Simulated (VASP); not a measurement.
HfS, 2 atoms in the cell. It takes space group P-6m2 (No. 187, hexagonal). The conventional cell has a = 3.186 Å, b = 3.186 Å, c = 3.872 Å, α = 90.00°, β = 90.00°, γ = 120.00°. Hf (site symmetry -6m2) has 6 S at 2.67 Å as nearest neighbours. S (site symmetry -6m2) has 6 Hf at 2.67 Å as nearest neighbours. The cell comes from a database or a generator and needn't be the stable form of this composition.

* Program: VASP 6.6.1
* Task: single point
* Functional: PBEsol
* Potentials or basis: VASP PAW PBE potentials, release 64 (Hf_pv, S)
* Cutoff: 520 eV
* k mesh: 18 × 18 × 16
* Occupations: gaussian, width 0.15 eV
* Spin: no spin polarisation
* Dipole correction: no
* Further INCAR settings: ALGO = Fast; EDIFF = 1e-07; NBANDS = 15

Potentials or basis: VASP PAW PBE potentials, release 64 (Hf_pv, S).

Launch:

```sh
$ cat potpaw_PBE.64/Hf_pv/POTCAR potpaw_PBE.64/S/POTCAR > POTCAR
$ mpirun -np 1 vasp_std > vasp.out
```

Hardware: 1 thread of Intel(R) Xeon(R) 6975P-C (Granite Rapids) (shared host).

Problem. How long does it take, and how much memory?

Solution. It took 54 s on 1 thread of Intel(R) Xeon(R) 6975P-C (Granite Rapids), with other jobs on the host, peak memory 0.28 GiB. Counts: scf iterations 16, k points 333.
